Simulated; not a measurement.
InGaAs₂ (R3m) under several functionals

Plane-wave DFT with scalar-relativistic PAW potentials. The same structure was relaxed (cell and atoms, symmetry kept) in separate runs at each level. Whether it is the stable form of this composition wasn't checked. No spin polarisation.

```tsv
level	cutoff (eV)	k mesh	V (Å³/atom)	a (Å)	c (Å)	gap (eV)	B0 (GPa)
LDA	420	12×12×12	24.663	4.111	20.220	0.00	–
PBEsol	420	12×12×12	25.422	4.153	20.424	0.00	60
PBE	420	12×12×12	26.663	4.221	20.741	0.00	–
```

Where does r2SCAN (500 eV, k mesh 12×12×12) fall?

V (Å³/atom) 25.620, a (Å) 4.163, c (Å) 20.480, gap (eV) 0.12. Its volume is between those of PBEsol and PBE. The usual order of volumes, LDA < PBEsol < PBE, holds here (24.663, 25.422, 26.663 Å³/atom). As a rule LDA overbinds; PBEsol, built on the gradient expansion of slowly varying densities, lies between LDA and PBE; PBE's stronger gradient term for exchange weakens bonds. r2SCAN lies 3.9 % under PBE in volume. Each gap belongs to its own cell, so it mixes the functional's effect with that of the volume; gaps are the least found on the k mesh or on a band path.

Timing: 7 of the runs behind this (inputs of 4 atoms) needed 1.7 to 4.6 min of wall time each (median 1.9 min), on 1 to 2 threads of various AMD EPYC, Arm Neoverse and Intel Xeon processors. The hosts were shared with other jobs. The program was a development build.
